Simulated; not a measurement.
## CaHClO: consecutive steps of a trajectory

Level of theory: DFT PBE, scalar-relativistic, plane waves, PAW. The runs took a 420 eV cutoff, a shifted (0.5, 0.5, 0.0 steps) 4×2×1 mesh and Fermi–Dirac smearing (0.039 eV). The mesh is coarse. No spin polarisation.

16 atoms, starting at 1.01 times the perfect crystal's volume (space group P6_3mc, the cell as given, not relaxed at this level); Nosé–Hoover thermostat at 450 K, fixed cell; 75 steps of 0.5 fs. The run is short and not equilibrated.

Positions in Å, velocities in 0.01 Å/fs, forces in eV/Å; dE is the potential energy from the first frame shown.

```xyz
16
Lattice="-1.9413 -3.3625 0.0000 -5.8240 3.3625 0.0000 0.0000 0.0000 -9.8424" Properties=species:S:1:pos:R:3:v100:R:3:forces:R:3 pbc="T T T" time_fs=12.50 dE_eV=0.0000 T_K=195
Ca   -3.8816    2.2780   -9.8161    0.0018    0.2730    0.2051   -0.0735   -0.1538    0.0079
Ca   -1.9851   -1.1047   -9.8568   -0.3098    0.1069   -0.1051    0.4033   -0.2173    0.1447
Ca   -1.9440    1.1230   -4.8715   -0.0022   -0.0243    0.3649    0.1605   -0.3948   -0.2943
Ca   -5.8153    1.0882   -4.8837    0.0520   -0.2834    0.2509   -0.1766   -0.1988   -0.3848
H    -3.9937   -0.2259   -8.2281    0.4861    0.1294   -0.6080    0.4073    0.6073   -0.7908
H    -0.0545   -0.1448   -8.1287   -0.3090   -0.1203   -0.6862    0.0741    0.3317   -1.1491
H    -3.7417   -0.2278   -3.2456    0.6357   -0.7484    0.3873   -0.1249    0.2537   -0.0800
H     0.2539   -0.4198   -3.3621   -0.2886   -0.0417   -0.1994   -0.8631    1.1654   -0.9073
Cl   -3.8809    2.2813   -6.7680    0.0249    0.3121   -0.2945    0.0847   -0.0524    0.3593
Cl   -1.9433   -1.0776   -6.7683   -0.0131    0.3326   -0.2982    0.0160   -0.1096    0.3338
Cl   -1.9373    1.1568   -1.8591    0.0257    0.2811   -0.3923   -0.0420   -0.0694    0.3601
Cl   -5.8168    1.0478   -1.8117    0.0561   -0.5603   -0.0588   -0.0206    0.2115   -0.0212
O    -3.8340    0.0328   -9.1813    0.2563    0.1720   -0.0547   -0.5947   -0.4928    0.8009
O     0.0030   -0.0121   -9.1208   -0.0180   -0.1205    0.3438   -0.2077   -0.1773    0.6176
O    -3.8223   -0.0755   -4.2090    0.4093   -0.5248    0.2778   -0.2587    0.3110   -0.0772
O    -0.0600   -0.0377   -4.2494   -0.2409   -0.4683    0.0227    1.2158   -1.0145    1.0809
16
Lattice="-1.9413 -3.3625 0.0000 -5.8240 3.3625 0.0000 0.0000 0.0000 -9.8424" Properties=species:S:1:pos:R:3:v100:R:3:forces:R:3 pbc="T T T" time_fs=13.00 dE_eV=-0.0084 T_K=199
Ca   -3.8816    2.2794   -9.8151    0.0009    0.2711    0.2052   -0.0760   -0.1567    0.0076
Ca   -1.9866   -1.1042   -9.8573   -0.3049    0.1043   -0.1033    0.4186   -0.2256    0.1454
Ca   -1.9440    1.1228   -4.8697   -0.0002   -0.0291    0.3613    0.1620   -0.4048   -0.3120
Ca   -5.8150    1.0868   -4.8824    0.0499   -0.2858    0.2462   -0.1756   -0.2021   -0.3927
H    -3.9908   -0.2245   -8.2321    0.6752    0.4113   -0.9505    0.3826    0.5706   -0.6398
H    -0.0559   -0.1450   -8.1335   -0.2764    0.0313   -1.1769    0.0625    0.3019   -0.9006
H    -3.7386   -0.2312   -3.2438    0.5747   -0.6255    0.3422   -0.1302    0.2604   -0.1087
H     0.2514   -0.4186   -3.3642   -0.6923    0.5041   -0.6072   -0.8235    1.1155   -0.7967
Cl   -3.8807    2.2829   -6.7695    0.0261    0.3114   -0.2896    0.0853   -0.0557    0.3683
Cl   -1.9434   -1.0759   -6.7697   -0.0129    0.3311   -0.2937    0.0149   -0.1127    0.3394
Cl   -1.9372    1.1582   -1.8611    0.0252    0.2802   -0.3874   -0.0403   -0.0743    0.3713
Cl   -5.8165    1.0450   -1.8120    0.0558   -0.5575   -0.0591   -0.0238    0.2169   -0.0192
O    -3.8328    0.0336   -9.1815    0.2387    0.1578   -0.0328   -0.5762   -0.4525    0.6537
O     0.0029   -0.0127   -9.1190   -0.0242   -0.1253    0.3586   -0.2007   -0.1419    0.3613
O    -3.8203   -0.0781   -4.2076    0.4015   -0.5153    0.2759   -0.2623    0.3215   -0.0518
O    -0.0611   -0.0402   -4.2492   -0.2048   -0.4981    0.0537    1.1826   -0.9605    0.9748
16
Lattice="-1.9413 -3.3625 0.0000 -5.8240 3.3625 0.0000 0.0000 0.0000 -9.8424" Properties=species:S:1:pos:R:3:v100:R:3:forces:R:3 pbc="T T T" time_fs=13.50 dE_eV=-0.0233 T_K=206
Ca   -3.8816    2.2807   -9.8140   -0.0001    0.2693    0.2053   -0.0787   -0.1593    0.0060
Ca   -1.9881   -1.1037   -9.8578   -0.2999    0.1015   -0.1016    0.4337   -0.2340    0.1446
Ca   -1.9440    1.1227   -4.8679    0.0017   -0.0341    0.3575    0.1631   -0.4139   -0.3309
Ca   -5.8148    1.0854   -4.8812    0.0478   -0.2883    0.2415   -0.1726   -0.2056   -0.4012
H    -3.9870   -0.2218   -8.2377    0.8492    0.6700   -1.2008    0.3438    0.5103   -0.4054
H    -0.0572   -0.1445   -8.1405   -0.2509    0.1652   -1.5233    0.0441    0.2575   -0.5458
H    -3.7359   -0.2340   -3.2422    0.5116   -0.5000    0.2870   -0.1342    0.2643   -0.1223
H     0.2470   -0.4147   -3.3682   -1.0672    1.0143   -0.9356   -0.7426    1.0160   -0.5749
Cl   -3.8806    2.2844   -6.7709    0.0273    0.3107   -0.2846    0.0853   -0.0592    0.3770
Cl   -1.9434   -1.0743   -6.7712   -0.0127    0.3296   -0.2891    0.0137   -0.1159    0.3444
Cl   -1.9371    1.1596   -1.8630    0.0246    0.2792   -0.3824   -0.0381   -0.0795    0.3824
Cl   -5.8162    1.0422   -1.8123    0.0554   -0.5546   -0.0593   -0.0277    0.2214   -0.0164
O    -3.8316    0.0344   -9.1817    0.2218    0.1451   -0.0165   -0.5429   -0.3886    0.4242
O     0.0028   -0.0133   -9.1172   -0.0300   -0.1289    0.3641   -0.1867   -0.0918    0.0011
O    -3.8183   -0.0806   -4.2063    0.3936   -0.5055    0.2745   -0.2667    0.3343   -0.0410
O    -0.0620   -0.0427   -4.2489   -0.1703   -0.5256    0.0799    1.1065   -0.8560    0.7581
16
Lattice="-1.9413 -3.3625 0.0000 -5.8240 3.3625 0.0000 0.0000 0.0000 -9.8424" Properties=species:S:1:pos:R:3:v100:R:3:forces:R:3 pbc="T T T" time_fs=14.00 dE_eV=-0.0370 T_K=213
Ca   -3.8816    2.2821   -9.8130   -0.0010    0.2674    0.2054   -0.0814   -0.1617    0.0036
Ca   -1.9896   -1.1032   -9.8583   -0.2946    0.0987   -0.0999    0.4489   -0.2425    0.1426
Ca   -1.9440    1.1225   -4.8661    0.0037   -0.0391    0.3535    0.1640   -0.4223   -0.3507
Ca   -5.8145    1.0839   -4.8800    0.0457   -0.2909    0.2367   -0.1679   -0.2088   -0.4093
H    -3.9823   -0.2178   -8.2441    1.0018    0.8953   -1.3225    0.2935    0.4305   -0.1020
H    -0.0584   -0.1434   -8.1488   -0.2357    0.2751   -1.6797    0.0194    0.2017   -0.1067
H    -3.7335   -0.2362   -3.2409    0.4469   -0.3735    0.2292   -0.1365    0.2649   -0.1193
H     0.2407   -0.4084   -3.3736   -1.3943    1.4661   -1.1322   -0.6233    0.8710   -0.2458
Cl   -3.8805    2.2860   -6.7723    0.0284    0.3099   -0.2795    0.0848   -0.0628    0.3855
Cl   -1.9435   -1.0726   -6.7726   -0.0126    0.3281   -0.2844    0.0124   -0.1190    0.3490
Cl   -1.9369    1.1610   -1.8649    0.0241    0.2781   -0.3771   -0.0356   -0.0850    0.3933
Cl   -5.8159    1.0394   -1.8126    0.0550   -0.5517   -0.0596   -0.0321    0.2254   -0.0131
O    -3.8306    0.0351   -9.1817    0.2062    0.1347   -0.0082   -0.4981   -0.3052    0.1263
O     0.0026   -0.0140   -9.1154   -0.0354   -0.1307    0.3576   -0.1665   -0.0302   -0.4414
O    -3.8163   -0.0831   -4.2049    0.3855   -0.4953    0.2733   -0.2722    0.3497   -0.0466
O    -0.0628   -0.0454   -4.2484   -0.1388   -0.5493    0.0979    0.9906   -0.7056    0.4345
16
Lattice="-1.9413 -3.3625 0.0000 -5.8240 3.3625 0.0000 0.0000 0.0000 -9.8424" Properties=species:S:1:pos:R:3:v100:R:3:forces:R:3 pbc="T T T" time_fs=14.50 dE_eV=-0.0426 T_K=216
Ca   -3.8816    2.2834   -9.8120   -0.0020    0.2655    0.2055   -0.0840   -0.1636    0.0013
Ca   -1.9911   -1.1027   -9.8588   -0.2892    0.0957   -0.0982    0.4641   -0.2510    0.1402
Ca   -1.9439    1.1223   -4.8643    0.0057   -0.0442    0.3492    0.1648   -0.4300   -0.3705
Ca   -5.8143    1.0825   -4.8789    0.0438   -0.2935    0.2317   -0.1621   -0.2115   -0.4164
H    -3.9770   -0.2128   -8.2509    1.1290    1.0796   -1.2885    0.2368    0.3388    0.2451
H    -0.0596   -0.1418   -8.1573   -0.2334    0.3569   -1.6156   -0.0094    0.1399    0.3763
H    -3.7314   -0.2378   -3.2399    0.3815   -0.2474    0.1770   -0.1373    0.2623   -0.0994
H     0.2330   -0.4001   -3.3795   -1.6570    1.8400   -1.1491   -0.4731    0.6898    0.1762
Cl   -3.8803    2.2875   -6.7737    0.0296    0.3091   -0.2742    0.0840   -0.0665    0.3938
Cl   -1.9436   -1.0710   -6.7740   -0.0124    0.3265   -0.2797    0.0111   -0.1220    0.3532
Cl   -1.9368    1.1624   -1.8668    0.0237    0.2770   -0.3718   -0.0329   -0.0907    0.4037
Cl   -5.8156    1.0367   -1.8129    0.0546   -0.5487   -0.0597   -0.0367    0.2291   -0.0098
O    -3.8296    0.0357   -9.1817    0.1920    0.1270   -0.0096   -0.4468   -0.2102   -0.2152
O     0.0024   -0.0146   -9.1136   -0.0400   -0.1306    0.3370   -0.1420    0.0371   -0.9271
O    -3.8144   -0.0856   -4.2035    0.3773   -0.4846    0.2716   -0.2788    0.3676   -0.0689
O    -0.0634   -0.0482   -4.2479   -0.1112   -0.5678    0.1047    0.8423   -0.5191    0.0173
16
Lattice="-1.9413 -3.3625 0.0000 -5.8240 3.3625 0.0000 0.0000 0.0000 -9.8424" Properties=species:S:1:pos:R:3:v100:R:3:forces:R:3 pbc="T T T" time_fs=15.00 dE_eV=-0.0372 T_K=214
Ca   -3.8816    2.2847   -9.8110   -0.0031    0.2636    0.2056   -0.0861   -0.1650   -0.0002
Ca   -1.9925   -1.1022   -9.8593   -0.2836    0.0927   -0.0966    0.4790   -0.2592    0.1379
Ca   -1.9439    1.1220   -4.8626    0.0077   -0.0495    0.3447    0.1651   -0.4369   -0.3899
Ca   -5.8141    1.0810   -4.8777    0.0419   -0.2961    0.2267   -0.1551   -0.2132   -0.4213
H    -3.9710   -0.2070   -8.2570    1.2290    1.2198   -1.0871    0.1802    0.2460    0.5977
H    -0.0608   -0.1398   -8.1649   -0.2450    0.4097   -1.3238   -0.0389    0.0803    0.8443
H    -3.7297   -0.2387   -3.2391    0.3160   -0.1232    0.1375   -0.1365    0.2568   -0.0656
H     0.2242   -0.3900   -3.3850   -1.8437    2.1225   -0.9492   -0.3053    0.4888    0.6600
Cl   -3.8802    2.2891   -6.7751    0.0307    0.3083   -0.2689    0.0830   -0.0702    0.4020
Cl   -1.9436   -1.0694   -6.7754   -0.0123    0.3249   -0.2749    0.0099   -0.1247    0.3573
Cl   -1.9367    1.1638   -1.8686    0.0233    0.2758   -0.3663   -0.0299   -0.0967    0.4134
Cl   -5.8154    1.0340   -1.8132    0.0541   -0.5457   -0.0599   -0.0416    0.2327   -0.0067
O    -3.8287    0.0363   -9.1818    0.1793    0.1221   -0.0213   -0.3960   -0.1144   -0.5628
O     0.0022   -0.0153   -9.1120   -0.0439   -0.1286    0.3020   -0.1169    0.1018   -1.3980
O    -3.8125   -0.0880   -4.2022    0.3689   -0.4733    0.2690   -0.2863    0.3875   -0.1053
O    -0.0639   -0.0511   -4.2474   -0.0883   -0.5805    0.0980    0.6755   -0.3138   -0.4629
16
Lattice="-1.9413 -3.3625 0.0000 -5.8240 3.3625 0.0000 0.0000 0.0000 -9.8424" Properties=species:S:1:pos:R:3:v100:R:3:forces:R:3 pbc="T T T" time_fs=15.50 dE_eV=-0.0242 T_K=207
Ca   -3.8817    2.2860   -9.8099   -0.0041    0.2617    0.2056   -0.0877   -0.1658   -0.0001
Ca   -1.9939   -1.1017   -9.8598   -0.2778    0.0895   -0.0949    0.4937   -0.2671    0.1362
Ca   -1.9439    1.1218   -4.8609    0.0097   -0.0548    0.3400    0.1650   -0.4430   -0.4080
Ca   -5.8139    1.0795   -4.8766    0.0401   -0.2987    0.2217   -0.1477   -0.2136   -0.4231
H    -3.9647   -0.2006   -8.2617    1.3039    1.3184   -0.7268    0.1313    0.1646    0.9090
H    -0.0620   -0.1377   -8.1705   -0.2697    0.4369   -0.8292   -0.0641    0.0326    1.2238
H    -3.7283   -0.2390   -3.2385    0.2513   -0.0022    0.1168   -0.1344    0.2490   -0.0212
H     0.2146   -0.3788   -3.3890   -1.9511    2.3103   -0.5165   -0.1416    0.2940    1.1490
Cl   -3.8800    2.2906   -6.7764    0.0318    0.3074   -0.2634    0.0820   -0.0739    0.4101
Cl   -1.9437   -1.0678   -6.7768   -0.0121    0.3233   -0.2701    0.0087   -0.1271    0.3615
Cl   -1.9366    1.1651   -1.8704    0.0229    0.2745   -0.3607   -0.0268   -0.1027    0.4222
Cl   -5.8151    1.0312   -1.8135    0.0535   -0.5426   -0.0599   -0.0465    0.2365   -0.0041
O    -3.8278    0.0369   -9.1820    0.1681    0.1199   -0.0429   -0.3533   -0.0308   -0.8708
O     0.0020   -0.0159   -9.1106   -0.0472   -0.1248    0.2541   -0.0960    0.1542   -1.7818
O    -3.8107   -0.0903   -4.2008    0.3602   -0.4615    0.2652   -0.2945    0.4089   -0.1524
O    -0.0643   -0.0540   -4.2469   -0.0704   -0.5871    0.0767    0.5119   -0.1160   -0.9506
```

Problem. What is the next frame?

Solution.
```xyz
16
Lattice="-1.9413 -3.3625 0.0000 -5.8240 3.3625 0.0000 0.0000 0.0000 -9.8424" Properties=species:S:1:pos:R:3:v100:R:3:forces:R:3 pbc="T T T" time_fs=16.00 dE_eV=-0.0123 T_K=202
Ca   -3.8817    2.2873   -9.8089   -0.0052    0.2597    0.2057   -0.0884   -0.1660    0.0022
Ca   -1.9953   -1.1013   -9.8603   -0.2718    0.0863   -0.0933    0.5079   -0.2744    0.1358
Ca   -1.9438    1.1215   -4.8592    0.0116   -0.0602    0.3351    0.1644   -0.4482   -0.4241
Ca   -5.8137    1.0780   -4.8755    0.0383   -0.3014    0.2167   -0.1402   -0.2124   -0.4210
H    -3.9580   -0.1938   -8.2643    1.3589    1.3839   -0.2396    0.0973    0.1078    1.1277
H    -0.0635   -0.1355   -8.1732   -0.3042    0.4461   -0.1908   -0.0799    0.0054    1.4444
H    -3.7272   -0.2387   -3.2380    0.1877    0.1147    0.1187   -0.1315    0.2397    0.0288
H     0.2046   -0.3669   -3.3902   -1.9875    2.4139    0.1327   -0.0084    0.1363    1.5643
Cl   -3.8798    2.2922   -6.7777    0.0330    0.3064   -0.2579    0.0813   -0.0775    0.4182
Cl   -1.9437   -1.0661   -6.7781   -0.0120    0.3216   -0.2652    0.0077   -0.1292    0.3660
Cl   -1.9365    1.1665   -1.8722    0.0225    0.2731   -0.3550   -0.0238   -0.1089    0.4301
Cl   -5.8148    1.0285   -1.8138    0.0528   -0.5395   -0.0600   -0.0514    0.2405   -0.0021
O    -3.8270    0.0375   -9.1822    0.1579    0.1199   -0.0725   -0.3262    0.0277   -1.0880
O     0.0017   -0.0165   -9.1095   -0.0499   -0.1197    0.1971   -0.0847    0.1856   -2.0090
O    -3.8089   -0.0926   -4.1995    0.3513   -0.4489    0.2599   -0.3028    0.4309   -0.2055
O    -0.0646   -0.0570   -4.2466   -0.0570   -0.5884    0.0418    0.3786    0.0428   -1.3679
```

Wall times with 16 atoms in the input: PBE single point, 1.5 s; PBE dynamics run, 65 s. They ran on 4 threads (processor not recorded). Launch command: `dft run input.yaml --threads 4 --pin off --max-ram 5120MiB --backend cpu --events-out ev --progress --plain --runs-dir out`. This isn't a like-for-like benchmark. The program was a development build.
